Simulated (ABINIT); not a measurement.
# BeB2 (P6/mmm) in ABINIT: single point with PBEsol

Aim: the single point of BeB2 with PBEsol.

All numbers are computed with ABINIT 10.8.3 (patched build); they aren't measurements. Logs are shortened: lines on timing, memory, paths and dates and some standing lists are left out, and cuts for length are marked. The log counts tension as positive stress, the text compression.

### Step 1. The crystal as given

It takes space group P6/mmm (No. 191, hexagonal). Conventional cell: a = 2.930 Å, b = 2.930 Å, c = 2.877 Å, α = 90.00°, β = 90.00°, γ = 120.00°. B (site symmetry -6m2) has 3 B at 1.69 Å as nearest neighbours. Be (site symmetry 6/mmm) is surrounded by 12 B at 2.22 Å.

The cell comes from a database or a generator and needn't be the stable form of this composition.

### Step 2. Single point, PBEsol

Input file run.abi:

```
# Pseudopotentials
pp_dirpath "./"
pseudos "B.GGA_PBE-JTH.xml, Be.GGA_PBE-JTH.xml"

# Structure
acell 2.9296904481 2.9296904481 2.877335 Angstrom
rprim
     1.0000000000     0.0000000000     0.0000000000
    -0.5000000000     0.8660254038     0.0000000000
     0.0000000000     0.0000000000     1.0000000000
ntypat 2
znucl 5 4
natom 3
typat 1 1 2
xcart
     2.7681562887     1.5981957781     2.7186875594
    -0.0000000002     3.1963915567     2.7186875594
     0.0000000000     0.0000000000     0.0000000000

# Plane-wave basis
ecut 16.0
pawecutdg 32.0
pawxcdev 0
pawovlp 30

# k points
kptopt 1
ngkpt 8 8 7
nshiftk 1
shiftk 0.0 0.0 0.0

# Exchange and correlation
ixc -116133

# Bands and occupations
nband 9
occopt 3
tsmear 0.00183747

# SCF cycle
nstep 100
tolvrs 1.0e-9

# Output
iomode 3
prtwf 0
prteig 0
prtebands 0
enunit 2
prtden 1
prtvha 1
prtvclmb 1
prtpot 1
```

Potentials or basis: JTH PAW PBE v2.0.

Command:

```console
> mpirun --bind-to none -np 4 abinit run.abi > log 2>&1
```

run.abo:

```text
.Version 10.8.3 of ABINIT
 Symmetries : space group P6/m m m (#191); Bravais hP (primitive hexag.)
================================================================================
 Values of the parameters that define the memory need of the present run
     intxc =       0    ionmov =       0      iscf =      17    lmnmax =       8
     lnmax =       4     mgfft =      20  mpssoang =       2    mqgrid =    3001
     natom =       3  nloc_mem =       2    nspden =       1   nspinor =       1
    nsppol =       1      nsym =      24    n1xccc =       1    ntypat =       2
    occopt =       3   xclevel =       2
       mpw =         451          nfft =        8000          nkpt =          40
Pmy_natom=         1
 PAW method is used; the additional fine FFT grid is defined by:
   mgfftf=        30    nfftf =     27000
================================================================================
================================================================================

--------------------------------------------------------------------------------
------------- Echo of variables that govern the present computation ------------
--------------------------------------------------------------------------------
 -outvars: echo values of preprocessed input variables --------
            acell      5.5363125806E+00  5.5363125806E+00  5.4373751225E+00 Bohr
              amu      1.08110000E+01  9.01218200E+00
             ecut      1.60000000E+01 Hartree
           enunit           2
              ixc     -116133
         kptrlatt        8    0    0      0    8    0      0    0    7
          kptrlen      3.80616259E+01
            natom           3
            nband           9
            ngfft          20      20      20
          ngfftdg          30      30      30
             nkpt          40
            nstep         100
             nsym          24
           ntypat           2
           occopt           3
        pawecutdg      3.20000000E+01 Hartree
          pawovlp      3.0000000000E+01
         pawxcdev           0
        prtebands           0
           prteig           0
           prtpot           1
         prtvclmb           1
           prtvha           1
            prtwf           0
            rprim      1.0000000000E+00  0.0000000000E+00  0.0000000000E+00
                      -5.0000000000E-01  8.6602540380E-01  0.0000000000E+00
                       0.0000000000E+00  0.0000000000E+00  1.0000000000E+00
          spgroup         191
           tolvrs      1.00000000E-09
           tsmear      1.83747000E-03 Hartree
            typat      1  1  2
           useylm           1
           xangst      1.4648452240E+00  8.4572878444E-01  1.4386675000E+00
                      -1.5043181625E-17  1.6914575689E+00  1.4386675000E+00
                       0.0000000000E+00  0.0000000000E+00  0.0000000000E+00
            xcart      2.7681562903E+00  1.5981957794E+00  2.7186875612E+00
                      -2.8427493333E-17  3.1963915588E+00  2.7186875612E+00
[... 145 lines left out ...]

 cartesian forces (eV/Angstrom) at end:
    1     -0.00000000000000     0.00000000000000    -0.00000000000000
    2      0.00000000000000    -0.00000000000000    -0.00000000000000
    3      0.00000000000000     0.00000000000000    -0.00000000000000
 frms,max,avg= 7.1173361E-27 1.3476720E-26   0.000E+00  0.000E+00  0.000E+00 e/A
 length scales=  5.536312580597  5.536312580597  5.437375122489 bohr
              =  2.929690448100  2.929690448100  2.877335000000 angstroms
 Fermi (or HOMO) energy (hartree) =   0.27985   Average Vxc (hartree)=  -0.42868
 Eigenvalues (hartree) for nkpt=  40  k points:
 kpt#   1, nband=  9, wtk=  0.00223, kpt=  0.0000  0.0000  0.0000 (reduced coord)
  -3.40659   -0.25284    0.19498    0.27533    0.27533    0.41431    0.41431    0.47763
   0.62579
      occupation numbers for kpt#   1
   2.00000    2.00000    2.00000    1.84288    1.84288    0.00000    0.00000    0.00000
   0.00000
 prteigrs : prtvol=0 or 1, do not print more k-points.

 Fermi (or HOMO) energy (eV) =   7.61518   Average Vxc (eV)= -11.66485
 Eigenvalues (   eV  ) for nkpt=  40  k points:
 kpt#   1, nband=  9, wtk=  0.00223, kpt=  0.0000  0.0000  0.0000 (reduced coord)
 -92.69815   -6.88026    5.30570    7.49208    7.49208   11.27395   11.27395   12.99703
  17.02856
 prteigrs : prtvol=0 or 1, do not print more k-points.

--- !EnergyTerms
iteration_state     : {dtset: 1, }
comment             : Components of total free energy in Hartree
kinetic             :  5.53804405188255E+00
hartree             :  1.30157505658593E+00
xc                  : -3.14039392105825E+00
Ewald energy        : -1.31069941466795E+01
psp_core            :  8.59066932632821E-01
local_psp           : -5.63354690110441E+00
PAW spherical_terms : -6.19196967468662E+00
internal            : -2.03742186024274E+01
'-kT*entropy'       : -3.05821828605527E-04
total_energy        : -2.03745244242560E+01
total_energy_eV     : -5.54419053686605E+02
...

--- !EnergyTermsDC
iteration_state     : {dtset: 1, }
comment             : '"Double-counting" decomposition of free energy'
band_energy         : -6.32523643924819E+00
Ewald energy        : -1.31069941466795E+01
psp_core            :  8.59066932632821E-01
xc_dc               : -4.65377452611035E-01
PAW spherical_terms : -1.33567277621552E+00
internal            : -2.03742138821214E+01
'-kT*entropy'       : -3.05821828605527E-04
total_energy_dc     : -2.03745197039500E+01
total_energy_dc_eV  : -5.54418925240534E+02
...

--- !EnergyTermsWithPAWCore
iteration_state     : {dtset: 1, }
comment             : 'Components of total free energy, including PAW core contributions'
Total energy        : -6.41264990313323E+01
Total energy DC     : -6.41264943110263E+01
Total energy (eV)   : -1.74497093374411E+03
Total energy DC (eV): -1.74497080529804E+03
...

 Cartesian components of stress tensor (hartree/bohr^3)
  sigma(1 1)=  1.29576486E-04  sigma(3 2)=  0.00000000E+00
  sigma(2 2)=  1.29576486E-04  sigma(3 1)=  0.00000000E+00
  sigma(3 3)=  1.32864297E-04  sigma(2 1)=  0.00000000E+00

-Cartesian components of stress tensor (GPa)         [Pressure= -3.8445E+00 GPa]
- sigma(1 1)=  3.81227183E+00  sigma(3 2)=  0.00000000E+00
- sigma(2 2)=  3.81227182E+00  sigma(3 1)=  0.00000000E+00
- sigma(3 3)=  3.90900256E+00  sigma(2 1)=  0.00000000E+00

== END DATASET(S) ==============================================================
================================================================================

 -outvars: echo values of variables after computation  --------
            acell      5.5363125806E+00  5.5363125806E+00  5.4373751225E+00 Bohr
           etotal     -2.0374519704E+01
            fcart     -1.6212025507E-28  2.4336044955E-28 -0.0000000000E+00
                       1.2969620406E-28 -2.6208048413E-28 -0.0000000000E+00
                       3.2424051014E-29  1.8720034581E-29 -0.0000000000E+00
            rprim      1.0000000000E+00  0.0000000000E+00  0.0000000000E+00
                      -5.0000000000E-01  8.6602540380E-01  0.0000000000E+00
                       0.0000000000E+00  0.0000000000E+00  1.0000000000E+00
           strten      1.2957648577E-04  1.2957648555E-04  1.3286429662E-04
                       0.0000000000E+00  0.0000000000E+00  0.0000000000E+00
           xangst      1.4648452240E+00  8.4572878444E-01  1.4386675000E+00
                      -1.5043181625E-17  1.6914575689E+00  1.4386675000E+00
                       0.0000000000E+00  0.0000000000E+00  0.0000000000E+00
             xred      6.6666666667E-01  3.3333333333E-01  5.0000000000E-01
                       3.3333333333E-01  6.6666666667E-01  5.0000000000E-01
                       0.0000000000E+00  0.0000000000E+00  0.0000000000E+00
 Calculation completed.
```

Wall time 3.5 s (4 MPI ranks of Arm Neoverse V2, shared host); peak memory 0.28 GiB.

Results:

```yaml
Free_energy: -554.4189 eV
Band_gap_on_the_k_mesh: none (metal or under the smearing width)
```

Levels at points of the mesh, in eV from the Fermi level:
```
           k point  band 2  band 3  band 4  band 5  band 6  band 7  band 8  band 9
(0.00, 0.00, 0.00)  -14.50   -2.31   -0.12   -0.12    3.66    3.66    5.38    9.41
(0.50, 0.00, 0.00)  -10.43   -9.70   -3.83    2.36    3.83    3.96    7.34    9.38
```

Caveat: the cutoff is too short for stress, so the log's stress isn't used; the PAW data sets were made with another functional, which shifts forces and pressure a little; the atomic spheres overlap.
